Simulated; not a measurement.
Could ScGa3 exist in this structure?

Plane-wave DFT with scalar-relativistic PAW potentials. The crystal relaxes under PBE to Pm-3m with a = 4.120 Å, 17.49 Å³/atom. No spin polarisation.

```xyz
4
Lattice="4.1204 0.0000 0.0000 0.0000 4.1204 0.0000 0.0000 0.0000 4.1204" Properties=species:S:1:pos:R:3 pbc="T T T"
Sc    0.0000    0.0000    0.0000
Ga    0.0000    2.0602    2.0602
Ga    2.0602    0.0000    2.0602
Ga    2.0602    2.0602    0.0000
```

Question: Test it against the elements, against displacements at the zone centre and against strain.

Answer:
- Energy over the elements: -0.495 eV/atom (PBE, standard states in the same functional, gases uncorrected)
- Optical modes at Γ: all 9 real, 133 to 255 cm⁻¹ (PBEsol, no gap at this level, so no LO-TO term)
- Least eigenvalue of the elastic tensor: 42 GPa (PBEsol, smearing 0.15 eV on a cell relaxed with it; where the run has no gap this value hangs on mesh and smearing)

It passes all three tests. So it is a local minimum against everything tried and bound against the elements. Modes at other wave vectors, other structures and decomposition into other compounds weren't tested here. The modes and the tensor belong to cells relaxed at their own level (16.61 Å³/atom for the tensor), not to the cell shown; modes and shear constants soften as a cell grows, so the larger cell shown may fail a test that the smaller one passes.

Cost: 3 runs of about 5.9 core-minutes in all, on Intel Xeon Platinum 8375C (Ice Lake), Intel Xeon Platinum 8259CL (Skylake/Cascade Lake) (shared hosts).